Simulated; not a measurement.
Al2Si2H4O9, one structure, two calculations

Cell: a computed structure from the Materials Project (it need not be an observed phase), atoms as given.

Space group Cc (No. 9); a = 9.0497, b = 5.2327, c = 14.9032 Å, β = 99.21°.

```
site  Wyckoff  site symmetry       x       y       z
 Al1       4a              1  0.3328  0.0659  0.5020
 Al3       4a              1  0.6684  0.0689  0.5021
 Si5       4a              1  0.5644  0.2188  0.6885
 Si7       4a              1  0.2360  0.2338  0.6896
  H9       4a              1  0.4207  0.6769  0.5886
 H11       4a              1  0.1077  0.0791  0.8838
 H13       4a              1  0.7896  0.1027  0.8731
 H15       4a              1  0.4640  0.1172  0.8783
 O17       4a              1  0.1361  0.9980  0.7199
 O19       4a              1  0.6796  0.9959  0.7351
 O21       4a              1  0.4121  0.1956  0.7361
 O23       4a              1  0.5232  0.1812  0.5794
 O25       4a              1  0.7177  0.7622  0.5798
 O27       4a              1  0.3249  0.7645  0.5766
 O29       4a              1  0.1778  0.8715  0.4368
 O31       4a              1  0.7897  0.8720  0.4378
 O33       4a              1  0.4840  0.9568  0.4388
```

One atom of each set is listed; the run and its k-mesh use a cell of 34 atoms with edges of 5.23, 5.23, 14.90 Å.

First run. Level of theory: DFT, PBE, plane waves and PAW, scalar-relativistic, 420 eV cutoff, Γ-centred 5×5×2 k-points, Fermi–Dirac smearing 0.02 eV.

| site | V_zz (10²¹ V/m²) | η |
| --- | --- | --- |
| Al1 | -0.81 | 0.90 |
| Al3 | -0.58 | 0.60 |
| Si5 | -1.27 | 0.74 |
| Si7 | -0.94 | 0.84 |
| H9 | 4.25 | 0.05 |
| H11 | 4.44 | 0.06 |
| O17 | 9.36 | 0.18 |
| O19 | 8.43 | 0.54 |
| O21 | 8.33 | 0.60 |
| O23 | 5.87 | 0.98 |
| O27 | 12.35 | 0.51 |
| O29 | 13.06 | 0.62 |
| O31 | 12.83 | 0.63 |
| O33 | 12.63 | 0.67 |

Second run. The same atoms and settings, except that the gradients are read without the response of the frozen cores to their surroundings (frozen_core: stored), which the first run includes.

(1) What does the second run give?

Answers

(1) 

| site | V_zz | η | change of V_zz |
| --- | --- | --- | --- |
| Al1 | -0.79 | 0.93 | +0.02 |
| Al3 | -0.56 | 0.71 | +0.02 |
| Si5 | -1.22 | 0.74 | +0.05 |
| Si7 | -0.90 | 0.79 | +0.04 |
| H9 | 4.25 | 0.05 | 0.00 |
| H11 | 4.44 | 0.06 | 0.00 |
| O17 | 9.65 | 0.18 | +0.29 |
| O19 | 8.68 | 0.54 | +0.25 |
| O21 | 8.59 | 0.60 | +0.26 |
| O23 | 6.06 | 0.98 | +0.19 |
| O27 | 12.68 | 0.51 | +0.33 |
| O29 | 13.43 | 0.62 | +0.37 |
| O31 | 13.18 | 0.62 | +0.35 |
| O33 | 12.98 | 0.67 | +0.35 |

The largest change of V_zz is on O29, from 13.06 to 13.43. In per cent, |V_zz| changes by -4 to -3 on Al, -4 on Si, 0 on H, +3 on O (all sites that start above 0.5). The table leaves out 3 of the 17 sites, with |V_zz| up to 6.09; their tensors move by 0.19 at most along any direction. The statements above cover all sites.

The largest force is 0.3 eV/Å, so the atoms aren't at the calculated equilibrium and relaxing them would move these values.

Of two timed runs behind this (inputs of 34 atoms), the shorter needed 45 s of wall time and the longer 48 s, on one thread of AMD EPYC 9R45 (Zen 5). Launch command: `dft run input.yaml --threads 1 --pin off --max-ram 2560MiB --backend cpu --events-out ev --progress --plain --runs-dir out`. The hosts were shared, and the program was a development build.
